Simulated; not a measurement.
Structure from Materials Project entry mp-718 (possibly hypothetical), not relaxed further.

SnPd$_{3}$: DFT, PBE, all-electron PAW with datasets made for the crystal, scalar-relativistic.

```yaml
crystal:
  lattice:
    - [4.00703442, 0.0, 0.0]
    - [0.0, 4.00703442, 0.0]
    - [0.0, 0.0, 4.00703442]
  atoms:
    - { symbol: Sn, position: [0.0, 0.0, 0.0] }
    - { symbol: Pd, position: [0.0, 0.5, 0.5] }
    - { symbol: Pd, position: [0.5, 0.5, 0.0] }
    - { symbol: Pd, position: [0.5, 0.0, 0.5] }
kpoints:
  mp_grid: { grid: [10, 10, 10] }
  band_path:
    path:
      - [0.0, 0.0, 0.0]
      - [0.0, 0.5, 0.0]
      - [0.5, 0.5, 0.0]
      - [0.0, 0.0, 0.0]
      - [0.5, 0.5, 0.5]
      - [0.0, 0.5, 0.0]
      - [0.5, 0.5, 0.5]
      - [0.5, 0.5, 0.0]
    npoints: 8
scf:
  occupations: { method: fermi_dirac, width: 0.03 }
hamiltonian:
  xc: pbe
  pseudopotentials: { kind: all_electron, datasets: crystal }
output:
  forces: true
  stress: true
  eigenvalues: true
  efg: { contact_densities: true }
```

Output:

```
hamiltonian.pseudopotentials.datasets: crystal makes datasets for this crystal and solves the spheres of its atoms anew in each pass: cutoff 260.0 eV, the density's 1040.0 eV; for an error of 0.50 meV an atom under PBE, 2.0 meV for the cell; an energy difference from a run of another recipe may be off by several times the error for the cell, under r2SCAN by more, where some 0.1 meV an atom stays at smaller errors; Pd in spheres of 1.376 Å, 10 of its electrons in bands, 8 on its site; Sn in spheres of 1.376 Å, 14 of its electrons in bands; only band paths and densities of states list, in semicore columns, the levels of the semicore shells that are solved separately: 4s of Pd, 4p of Pd
band count auto-derived: 28 (N_el = 44.0; filled up to band 22; 27 by the electrons, moments and atoms)
Pd, Sn: output.efg is read without spin–orbit coupling, which moves field gradients at and beside such atoms by some per cent and up to a factor of two; PAW files take it under magnetization.noncollinear and magnetization.spin_orbit
Engine: dft
Pseudopotentials: kind: all_electron
Pseudopotential: Sn, paw, valence charge 14, recommended cutoff 260 eV (normal), Koelling and Harmon's equation, gaussian nucleus
Pseudopotential: Pd, paw, valence charge 18, recommended cutoff 260 eV (normal), Koelling and Harmon's equation, gaussian nucleus
Functional definition: PBE
  parameter kappa = 0.804
  parameter beta = 0.06672455060314922
  exchange = pbe_x(kappa = kappa, mu = beta*pi^2/3)
  correlation = pbe_c(beta = beta)
Crystal: 4 atoms, lattice volume = 64.338 Å³
Basis set: ecut = 260 eV, 619 PW (Γ), exchange–correlation on 48×48×48 points (8 copies of the dense FFT grid, shifted against one another)
Bands: 28, of which v1, the nominal top of the filled ones, is band 22 counted from 1 (21 counted from 0)
Symmetry: 48 space group operations
Space group: Pm-3m (ITA 221), of the structure as read, at distance tolerance 4.0e-5 Å
k-points: 56 of 1000
Non-local potential: Sn, projectors of the file, l = 0: 1, l = 1: 1, l = 2: 2
Non-local potential: Pd, projectors of the file, l = 0: 1, l = 1: 1, l = 2: 2
PAW form: soft (Blöchl's): semilocal exchange-correlation on the pseudo side does not see the compensation charge
PAW one-centre angular grid: Sn, 590 points (default); XC on its mesh's 1863 points in the sphere
PAW one-centre angular grid: Pd, 590 points (default); XC on its mesh's 1877 points in the sphere
Initial density: superposition of atomic densities (neutral atoms: chi_scale 0, normalization atom)
Initial wavefunctions: pseudopotential atomic-orbital guess
Functional: x = pbe(κ = 0.804, μ = 0.2195149727645171), c = pbe(β = 0.06672455060314922)
iter 1 solved again at ethr=5.91e-3 eV; its pass at ethr=1.00e-1 eV (dr2=2.60e0 eV) is discarded
SCF iter   1: F=—  HF=-580012.154616 eV  |F-HF|=—  |Δ(HF+E_count)|=         —  Δρ=6.53e-2  dr2=2.67e0  ethr=5.91e-3  ⟨swp⟩=2.9  Hψ=7889  notcnv=0
preconditioner: auto → Kerker (q_TF=auto, 2.561 Å⁻¹)  [metal: Δε(μ)=0.049 eV  Ē_g=11.656 eV  σ=0.030 eV  W_gap=0.39  n_scr=18 (ndim 8)  ℏωp=30.7 eV  f_vac=0.000  D(μ)=1.39/eV (n_scr^D=6)]
SCF iter   2: F=—  HF=-580011.602714 eV  |F-HF|=—  |Δ(HF+E_count)|=   5.52e-1  Δρ=2.46e-2  dr2=4.28e-1  ethr=5.91e-3  ⟨swp⟩=2.0  Hψ=3139  notcnv=0  defer=2
SCF iter   3: F=—  HF=-580011.471864 eV  |F-HF|=—  |Δ(HF+E_count)|=   1.31e-1  Δρ=7.20e-3  dr2=5.99e-2  ethr=9.72e-4  ⟨swp⟩=2.5  Hψ=3181  notcnv=0  defer=3
SCF iter   4: F=—  HF=-580011.476028 eV  |F-HF|=—  |Δ(HF+E_count)|=   4.16e-3  Δρ=6.35e-3  dr2=4.36e-2  ethr=1.36e-4  ⟨swp⟩=3.0  Hψ=3894  notcnv=0  defer=1
iter 5 solved again at ethr=5.23e-6 eV; its pass at ethr=9.90e-5 eV (dr2=2.30e-3 eV) is discarded
SCF iter   5: F=—  HF=-580011.470111 eV  |F-HF|=—  |Δ(HF+E_count)|=   5.92e-3  Δρ=1.94e-3  dr2=2.16e-3  ethr=5.23e-6  ⟨swp⟩=2.1  Hψ=6370  notcnv=0  defer=4
SCF iter   6: F=—  HF=-580011.471376 eV  |F-HF|=—  |Δ(HF+E_count)|=   1.26e-3  Δρ=1.61e-3  dr2=1.55e-3  ethr=4.90e-6  ⟨swp⟩=2.6  Hψ=2866  notcnv=0  defer=4
SCF iter   7: F=—  HF=-580011.471197 eV  |F-HF|=—  |Δ(HF+E_count)|=   1.79e-4  Δρ=3.31e-4  dr2=7.39e-5  ethr=3.52e-6  ⟨swp⟩=2.8  Hψ=3406  notcnv=0  defer=1
SCF iter   8: F=—  HF=-580011.471171 eV  |F-HF|=—  |Δ(HF+E_count)|=   2.55e-5  Δρ=4.24e-5  dr2=1.06e-6  ethr=1.68e-7  ⟨swp⟩=3.0  Hψ=3154  notcnv=0  defer=2
SCF iter   9: F=—  HF=-580011.471171 eV  |F-HF|=—  |Δ(HF+E_count)|=   1.22e-7  Δρ=1.69e-5  dr2=1.73e-7  ethr=2.41e-9  ⟨swp⟩=3.1  Hψ=3753  notcnv=0  defer=1
SCF iter  10: F=-580011.471171 eV  HF=-580011.471171 eV  |F-HF|=5.36e-9  |Δ(HF+E_count)|=   3.76e-8  Δρ=3.21e-6  dr2=6.94e-9  ethr=3.94e-10  ⟨swp⟩=3.1  Hψ=2960  notcnv=0  defer=1
SCF 1 converged in 10 iterations: F = -580011.471192 eV  dr2 = 6.94e-9
  Residual-converged pass: ⟨swp⟩=3.1  Hψ=3596  notcnv=0  max |occ|·‖R‖ = 6.5e-6 eV (tolerance 6.7e-6 eV)  dr2=6.66e-9  dr2_onsite=6.93e-9  max |Δocc| = 9.2e-10
  greatest PAW one-centre occupation: 0.991 electrons in one spin orbital (limit 2), on the Sn atom at site 0 (counted from 0), in its partial waves of l = 2
NSCF: frozen V_eff on 57 k-points
SCF converged after 10 iterations
Free energy (F): -580011.471192 eV
Harris-Foulkes:  -580011.471192 eV  (|F-HF|=5.36e-9)
Internal energy: -580011.467850 eV  (E = F + TS)
E sigma→0 (E₀):  -580011.469521 eV
Entropy (-TS):   -0.003342 eV (-0.835 meV/atom)
Past the cutoff: the bands carry plane waves up to 1.75 times it, of which those up to 1.5 times it add -0.000330 eV an atom, each by itself; the spheres take 0.000432 eV an atom off the energy for waves past 1.75 times it
By the cutoff:   a pressure is off by up to 0.010 GPa (1.2 times the spheres' own share and the shells' term, over an atom's volume, and 0.004 GPa: a bound that held against runs at twice the plane waves)
Past the cutoffs: a stress includes 0.0029 GPa for waves and charges beyond them, in addition to the slope of what the spheres take
In the spheres:  the bands' charges fall short by 1.1e-6 e at most (sound up to 1e-3), those of shells solved beside the bands by 4.1e-7 e (sound up to 5e-4)
Fermi energy:    20.909044 eV
--- Per-component energies (eV) ---
  The terms above E_closure are by the made datasets' own strengths, without shells solved beside the bands.
--- Forces (eV/Å), atoms counted from 1 ---
  atom   1  Sn    -0.00000000     0.00000000     0.00000000
  atom   2  Pd     0.00000000     0.00000000     0.00000000
  atom   3  Pd     0.00000000     0.00000000     0.00000000
  atom   4  Pd    -0.00000000    -0.00000000     0.00000000
  max |Σ_I F_I| component: 1.89e-29 eV/Å
--- Stress (GPa, compression-positive) ---
        3.765333       0.000000       0.000000
       -0.000000       3.765333       0.000000
        0.000000       0.000000       3.765333
  P = ⅓ Tr σ = 3.7653 GPa (37.653 kbar)
  It holds what live shells' own plane waves past their cutoff add
--- PAW observables at the nuclei: V_zz in 10²¹ V/m², potentials from the cell's mean, atoms counted from 1 ---
  atom   1  Sn V_zz =    -0.000000   η = 0.0000   by run symmetry: forbidden
            electrostatic potential = -8181.798743 V   contact ρ = 1236259.302198 e/Å³
  atom   2  Pd V_zz =    -7.946076   η = 0.0000   by run symmetry: allowed
            electrostatic potential = -7255.269083 V   contact ρ = 865653.901360 e/Å³
  atom   3  Pd V_zz =    -7.946076   η = 0.0000   by run symmetry: allowed
            electrostatic potential = -7255.269083 V   contact ρ = 865653.901362 e/Å³
  atom   4  Pd V_zz =    -7.946076   η = 0.0000   by run symmetry: allowed
            electrostatic potential = -7255.269083 V   contact ρ = 865653.901357 e/Å³
--- Band table (eV; the first three rows and the last of 56) ---
  k-point 0: bands = ["-0.4442", "-0.4442", "-0.4282", "-0.4282", "-0.4282", "10.7615", "15.7269", "16.6290", "16.6290", "16.6679", "16.6679", "16.6679", "18.8916", "18.8916", "18.8916", "19.9510", "19.9510", "20.4444", "20.7935", "20.7935", "20.7935", "20.8940", "20.8940", "20.8940", "24.9340"]
  k-point 1: bands = ["-0.4432", "-0.4406", "-0.4280", "-0.4274", "-0.4274", "10.8580", "15.7923", "16.5597", "16.6886", "16.6886", "16.6917", "16.7048", "18.7445", "18.7445", "18.8539", "19.7858", "19.9483", "20.3762", "20.3958", "20.3958", "20.4428", "20.8942", "21.4941", "21.4941", "25.2564"]
  k-point 2: bands = ["-0.4406", "-0.4312", "-0.4275", "-0.4251", "-0.4251", "11.1391", "15.9485", "16.3278", "16.7380", "16.7380", "16.7579", "16.9226", "18.4690", "18.4690", "18.7514", "19.2337", "19.9259", "19.9795", "20.0032", "20.0032", "20.1913", "20.8947", "22.3630", "22.3630", "25.5262"]
  k-point 55: bands = ["-0.4409", "-0.4409", "-0.4409", "-0.3911", "-0.3911", "12.6376", "16.5011", "16.5011", "16.5011", "17.9411", "17.9411", "17.9411", "18.5017", "18.5017", "18.5017", "19.0351", "19.0351", "19.0351", "19.2554", "19.2554", "20.5584", "20.5584", "20.5584", "21.6481", "21.7697"]
```

Spin polarisation is left out, and whether a magnetic state lies lower isn't shown here.

Time and hardware: the run behind this (4 atoms in its input) took 31 s of wall time on one thread (processor not recorded). The program was a development build.
